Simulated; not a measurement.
# AlAs (F-43m): settings compared

The runs below take AlAs through relaxation of cell and atoms, with BLYP+D3(BJ), PBE, BLYP.

Everything below comes from runs of the program. Logs are shortened: lines on timing, memory, paths and dates and some standing lists are left out, and cuts for length are marked.

### 1 The crystal as given

Symmetry: F-43m, No. 216, cubic system. Conventional cell: a = 5.661 Å, b = 5.661 Å, c = 5.661 Å, α = 90.00°, β = 90.00°, γ = 90.00°. As (site symmetry -43m) has 4 Al at 2.45 Å as nearest neighbours. Around Al (site symmetry -43m) lie 4 As at 2.45 Å.

### 2 Relaxation of cell and atoms, BLYP+D3(BJ)

input.yaml

```yaml
crystal:
  lattice:
    - [0.0, 2.8304, 2.8304]
    - [2.8304, 0.0, 2.8304]
    - [2.8304, 2.8304, 0.0]
  atoms:
    - { symbol: As, position: [0.75, 0.75, 0.75] }
    - { symbol: Al, position: [0.0, 0.0, 0.0] }
kpoints:
  mp_grid: { grid: [8, 8, 8] }
scf:
  occupations: { method: fermi_dirac, width: 0.05 }
hamiltonian:
  xc: blyp
  dispersion: d3bj
  pseudopotentials: { kind: all_electron, lapw: { basis_error: 0.001 } }
output:
  forces: true
  stress: true
relax:
  f_tol: 0.02
  max_steps: 60
  cell: {}
```

Potentials or basis: all-electron LAPW, scalar-relativistic.

The run is started by

```console
dft run input.yaml --threads 1 --pin off --max-ram 3072MiB --backend cpu --events-out ev --progress --plain --runs-dir out
```

Log:

```text
Warning: RAYON_NUM_THREADS=1 ignored (pool sized by the plan → 1); use --threads N
The last accepted step is kept in <dir> (removed where the run ends without a failure and the disk answers)
LAPW: plane waves up to 8.572 Å⁻¹, error target 1.0e-3 eV per atom; small_component_spin mean_spin; Al in spheres of 1.106 Å, 11 of its electrons in bands, Dirac shells []; As in spheres of 1.272 Å, 23 of its electrons in bands, Dirac shells [] (how accurate: hamiltonian.pseudopotentials.lapw.basis_error, Limitations)
Engine: dft, x86_64-unknown-linux-gnu
Pseudopotentials: kind: all_electron
Pseudopotential: As, LAPW, valence charge 23, lapw/all_electron/scalar/gaussian/As, Koelling and Harmon's equation, gaussian nucleus
Pseudopotential: Al, LAPW, valence charge 11, lapw/all_electron/scalar/gaussian/Al, Koelling and Harmon's equation, gaussian nucleus
Functional definition: BLYP
  parameter beta = 0.0042
  parameter a = 0.04918
  parameter b = 0.132
  parameter c = 0.2533
  parameter d = 0.349
  exchange = b88_x(beta = beta)
  correlation = lyp_c(a = a, b = b, c = c, d = d)
Crystal: 2 atoms, lattice volume = 45.350 Å³
Basis set: ecut = 279.9723556074828 eV, 531 PW (Γ), exchange–correlation at level 2
Bands: 21, of which v1, the nominal top of the filled ones, is band 17 counted from 1 (16 counted from 0)
Symmetry: 24 space group operations
Space group: F-43m (ITA 216), of the structure as read, at distance tolerance 3.6e-5 Å
k-points: 29 of 512 (time reversal used)
Non-local potential: As, projectors of the file, none
Non-local potential: Al, projectors of the file, none
Initial density: superposition of atomic densities (chi_scale 0.1, normalization cell, long waves kept (reshape's long-wave potential 0.00 eV rms))
Initial wavefunctions: plane waves of lowest kinetic energy (no species holds an atomic orbital)
Functional: x = b88, c = lyp
iter 1 solved again at ethr=3.47e-3 eV; its pass at ethr=1.00e-1 eV (dr2=1.18e0 eV) is discarded
SCF iter   1: F=—  HF=-68148.164157 eV  |F-HF|=—  |Δ(HF+E_count)|=         —  Δρ=4.03e-2  dr2=1.18e0  ethr=3.47e-3  ⟨swp⟩=2.0  Hψ=3972  notcnv=0
preconditioner: auto → none  [insulator: Δε(μ)=2.269 eV  Ē_g=10.297 eV  σ=0.050 eV  W_gap=1.00  n_scr=14 (ndim 8)  ℏωp=15.6 eV  f_vac=0.005  D(μ)=0.00/eV (n_scr^D=0)  ε∞_Penn≈3.3]
iter 2 solved again at ethr=2.68e-4 eV; its pass at ethr=3.47e-3 eV (dr2=9.12e-2 eV) is discarded
SCF iter   2: F=—  HF=-68147.902033 eV  |F-HF|=—  |Δ(HF+E_count)|=   2.62e-1  Δρ=1.45e-2  dr2=9.13e-2  ethr=2.68e-4  ⟨swp⟩=2.0  Hψ=3064  notcnv=0
SCF iter   3: F=—  HF=-68147.899012 eV  |F-HF|=—  |Δ(HF+E_count)|=         —  Δρ=5.51e-3  dr2=1.47e-2  ethr=2.68e-4  ⟨swp⟩=2.0  Hψ=1772  notcnv=0
the basis was enlarged: its passes take 135.4 KiB over the memory plan, 1 of 1 planned eigensolver slots
SCF iter   4: F=—  HF=-68147.899040 eV  |F-HF|=—  |Δ(HF+E_count)|=   2.74e-5  Δρ=1.06e-3  dr2=2.75e-4  ethr=4.34e-5  ⟨swp⟩=2.0  Hψ=1754  notcnv=0
SCF iter   5: F=—  HF=-68147.898980 eV  |F-HF|=—  |Δ(HF+E_count)|=   5.97e-5  Δρ=2.74e-4  dr2=2.42e-5  ethr=8.08e-7  ⟨swp⟩=3.0  Hψ=1720  notcnv=0
SCF iter   6: F=—  HF=-68147.899008 eV  |F-HF|=—  |Δ(HF+E_count)|=   2.83e-5  Δρ=3.92e-5  dr2=3.66e-7  ethr=7.11e-8  ⟨swp⟩=3.0  Hψ=1772  notcnv=0
SCF iter   7: F=-68147.899009 eV  HF=-68147.899009 eV  |F-HF|=4.25e-8  |Δ(HF+E_count)|=   8.96e-7  Δρ=7.84e-6  dr2=1.53e-8  ethr=1.08e-9  ⟨swp⟩=3.0  Hψ=1772  notcnv=0
SCF 1 converged in 7 iterations: F = -68147.899009 eV  dr2 = 1.53e-8
relax step   1: F+E_penalty+E_count = -68147.89900930 eV  Δ(F+E_penalty+E_count) = +0.000e0 eV  max|allowed force component| = 2.255e-17 eV/Å  Δτ_max = 0.0000 Å  P = -0.799 GPa  Ω = 45.350 Å³  (7 SCF iters, accepted)
Crystal: 2 atoms, lattice volume = 44.921 Å³
Basis set: ecut = 281.7524060162137 eV, 531 PW (Γ), exchange–correlation at level 2
Initial density: handed on by an earlier stage of this run
Initial wavefunctions: those handed on with the density
iter 1 solved again at ethr=9.65e-8 eV; its pass at ethr=1.00e-1 eV (dr2=3.28e-5 eV) is discarded
SCF iter   1: F=—  HF=-68147.900249 eV  |F-HF|=—  |Δ(HF+E_count)|=         —  Δρ=1.54e-4  dr2=2.33e-5  ethr=9.65e-8  ⟨swp⟩=4.3  Hψ=3258  notcnv=0
preconditioner: auto → none  [insulator: Δε(μ)=1.687 eV  Ē_g=10.061 eV  σ=0.050 eV  W_gap=1.00  n_scr=14 (ndim 8)  ℏωp=15.7 eV  f_vac=0.125  D(μ)=0.00/eV (n_scr^D=0)  ε∞_Penn≈3.4]
SCF iter   2: F=—  HF=-68147.900243 eV  |F-HF|=—  |Δ(HF+E_count)|=   6.07e-6  Δρ=6.34e-5  dr2=3.51e-6  ethr=6.86e-8  ⟨swp⟩=2.0  Hψ=1656  notcnv=0
iter 3 solved again at ethr=2.72e-10 eV; its pass at ethr=1.03e-8 eV (dr2=9.26e-8 eV) is discarded
SCF iter   3: F=—  HF=-68147.900243 eV  |F-HF|=—  |Δ(HF+E_count)|=   2.53e-7  Δρ=1.56e-5  dr2=9.24e-8  ethr=2.72e-10  ⟨swp⟩=2.0  Hψ=2987  notcnv=0
SCF iter   4: F=-68147.900243 eV  HF=-68147.900243 eV  |F-HF|=3.64e-9  |Δ(HF+E_count)|=   3.47e-8  Δρ=6.32e-6  dr2=1.80e-8  ethr=2.72e-10  ⟨swp⟩=3.0  Hψ=1741  notcnv=0
SCF 2 converged in 4 iterations: F = -68147.900243 eV  dr2 = 1.80e-8
relax step   2: F+E_penalty+E_count = -68147.90024292 eV  Δ(F+E_penalty+E_count) = -1.234e-3 eV  max|allowed force component| = 1.756e-17 eV/Å  Δτ_max = 0.0000 Å  P = -0.116 GPa  Ω = 44.921 Å³  (4 SCF iters, accepted)
Crystal: 2 atoms, lattice volume = 44.848 Å³
Basis set: ecut = 282.0554975927 eV, 531 PW (Γ), exchange–correlation at level 2
iter 1 solved again at ethr=2.83e-9 eV; its pass at ethr=1.00e-1 eV (dr2=9.61e-7 eV) is discarded
SCF iter   1: F=—  HF=-68147.900269 eV  |F-HF|=—  |Δ(HF+E_count)|=         —  Δρ=2.80e-5  dr2=7.25e-7  ethr=2.83e-9  ⟨swp⟩=4.8  Hψ=3251  notcnv=0
preconditioner: auto → none  [insulator: Δε(μ)=1.684 eV  Ē_g=10.069 eV  σ=0.050 eV  W_gap=1.00  n_scr=14 (ndim 8)  ℏωp=15.7 eV  f_vac=0.125  D(μ)=0.00/eV (n_scr^D=0)  ε∞_Penn≈3.4]
SCF iter   2: F=—  HF=-68147.900269 eV  |F-HF|=—  |Δ(HF+E_count)|=   8.31e-8  Δρ=1.27e-5  dr2=1.21e-7  ethr=2.13e-9  ⟨swp⟩=2.0  Hψ=1656  notcnv=0
iter 3 solved again at ethr=7.36e-12 eV; its pass at ethr=3.55e-10 eV (dr2=2.50e-9 eV) is discarded
SCF iter   3: F=-68147.900269 eV  HF=-68147.900269 eV  |F-HF|=2.14e-9  |Δ(HF+E_count)|=   3.20e-8  Δρ=2.75e-6  dr2=2.50e-9  ethr=7.36e-12  ⟨swp⟩=2.0  Hψ=2988  notcnv=0
SCF 3 converged in 3 iterations: F = -68147.900269 eV  dr2 = 2.50e-9
relax step   3: F+E_penalty+E_count = -68147.90026870 eV  Δ(F+E_penalty+E_count) = -2.578e-5 eV  max|allowed force component| = 3.325e-17 eV/Å  Δτ_max = 0.0000 Å  P = +0.002 GPa  Ω = 44.848 Å³  (3 SCF iters, accepted)
iter 1 solved again at ethr=7.36e-12 eV; its pass at ethr=1.00e-1 eV (dr2=2.50e-9 eV) is discarded
SCF iter   1: F=—  HF=-68147.900269 eV  |F-HF|=—  |Δ(HF+E_count)|=         —  Δρ=2.75e-6  dr2=2.50e-9  ethr=7.36e-12  ⟨swp⟩=4.2  Hψ=2882  notcnv=0
preconditioner: auto → none  [insulator: Δε(μ)=1.684 eV  Ē_g=10.069 eV  σ=0.050 eV  W_gap=1.00  n_scr=14 (ndim 8)  ℏωp=15.7 eV  f_vac=0.126  D(μ)=0.00/eV (n_scr^D=0)  ε∞_Penn≈3.4]
SCF iter   2: F=-68147.900269 eV  HF=-68147.900269 eV  |F-HF|=9.02e-10  |Δ(HF+E_count)|=   1.89e-8  Δρ=1.48e-6  dr2=7.60e-10  ethr=7.36e-12  ⟨swp⟩=2.9  Hψ=1692  notcnv=0
SCF 4 converged in 2 iterations: F = -68147.900269 eV  dr2 = 7.60e-10
relax step   4: F+E_penalty+E_count = -68147.90026871 eV  Δ(F+E_penalty+E_count) = -1.585e-8 eV  max|allowed force component| = 3.469e-17 eV/Å  Δτ_max = 0.0000 Å  P = +0.002 GPa  Ω = 44.848 Å³  stress off target by 2.36e-3 GPa  SCF on the basis re-selected at this cell (its energy is not comparable with the rows above)  (2 SCF iters)
basis re-selected at this cell: Δ(F+E_penalty+E_count) = -1.585e-8 eV, ΔP = -0.000 GPa vs the last step (what re-selecting the basis moved, after the strain that the cell walked since its last selection, with what the two solves' SCF thresholds leave and, on support functions, any second-order correction that the steps lacked; it is no measure of the basis error at this ecutwfc). This SCF's stress stands 2.36e-3 GPa from its target on what of the cell is left free (relax.cell.stress_tol is 5.00e-2 GPa) and its largest allowed force component is 3.47e-17 eV/Å (relax.f_tol is 2.00e-2 eV/Å): within both
SCF converged after 2 iterations
Free energy (F): -68147.900269 eV
Harris-Foulkes:  -68147.900269 eV  (|F-HF|=9.02e-10)
Internal energy: -68147.900269 eV  (E = F + TS)
E sigma→0 (E₀):  -68147.900269 eV
Fermi energy:    8.738140 eV
--- Per-component energies (eV) ---
  E_band       = -1835.843875
  E_kinetic    = 69543.128390
  E_xc         = -2804.520749
  E_electrostatic = -134885.048165  (all electrons and nuclei)
  E_disp       = -1.459745  (pairwise vdW)
  E_smearing   = -0.000000  (= −TS)
  E_closure    = 0.000000  (closes the sum)
  E_atoms      = -68138.424249  (free atoms, spherical and without spin; not in F)
  Σ components = -68147.900269   (vs F -68147.900269, Δ=0.00e0)
  Basis errors (estimates in eV, not in F): energy 4.7e-4 per atom: plane waves 4.3e-4 (2.6e-4 summed), levels above the bands 7.3e-34, relativity 1.3e-7, radial functions 3.6e-5, core shells 4.1e-11; eigenvalues (radial functions only) 4.5e-7; not estimated: angular momenta, meshes, grids; target (lapw.basis_error) 1.0e-3; muffin-tin radii Al 1.102 Å, As 1.267 Å
--- Forces (eV/Å), atoms counted from 1 ---
  atom   1  As     0.00000000    -0.00000000    -0.00000000
  atom   2  Al    -0.00000000     0.00000000     0.00000000
  max |Σ_I F_I| component: 3.24e-17 eV/Å
--- Stress (GPa, compression-positive) ---
        0.002363      -0.000000      -0.000000
       -0.000000       0.002363       0.000000
       -0.000000       0.000000       0.002363
  P = ⅓ Tr σ = 0.0024 GPa (0.024 kbar)
--- Relaxed structure (3 steps of the walk, 3 accepted, 1 SCFs on fresh bases) ---
  F+E_penalty+E_count = -68147.90026871 eV   max|allowed force component| = 3.469e-17 eV/Å   (the final SCF, on the basis selected at the relaxed cell)
  cell:  # Å, volume = 44.8481 Å³
    - [5.095372032895593e-35, 2.819928564268491, 2.819928564268491]
    - [2.819928564268491, -1.5986729753209913e-33, 2.819928564268491]
    - [2.819928564268491, 2.819928564268491, -7.324597297287412e-34]
  atoms:
    - { symbol: As, position: [0.7499999999999999, 0.7499999999999999, 0.7499999999999999] }
    - { symbol: Al, position: [5.386851820613911e-35, 8.505555506232495e-36, -5.386851820613911e-35] }
```

Run time: 26 s. Hardware: 1 thread of Intel Xeon Platinum 8259CL at 2.50GHz (Skylake/Cascade Lake), shared host; peak memory 0.33 GiB.

Results:

| Item | Value |
| --- | --- |
| Free energy | -68147.9003 eV |
| Relaxed volume | 22.42 Å³/atom |
| Relaxed cell | a = 3.988 Å, b = 3.988 Å, c = 3.988 Å, α = 60.00°, β = 60.00°, γ = 60.00° |
| Space group after relaxing (to 0.05 Å) | F-43m (No. 216) |
| Energy gained by relaxing | 0.6 meV/atom |
| Ionic steps | 4 |
| Pressure after relaxing | 0.0 GPa |
| Band gap on the k mesh | 1.68 eV |

Step by step:
```tsv
step	energy change (eV)	largest force (eV/Å)	volume (Å³)
1	0.0000	0.0000	45.35
2	-0.0012	0.0000	44.92
3	-0.0013	0.0000	44.85
4	-0.0013	0.0000	44.85
```

Final structure:
```
As Al
1.0
     0.00000    2.81993    2.81993
     2.81993    0.00000    2.81993
     2.81993    2.81993    0.00000
As Al
1 1
Direct
  0.75000 0.75000 0.75000
  0.00000 0.00000 0.00000
```

A k mesh can miss the band edges. As with any semilocal functional, this BLYP gap is likely too small.

(Continued in part 2 of 2.)
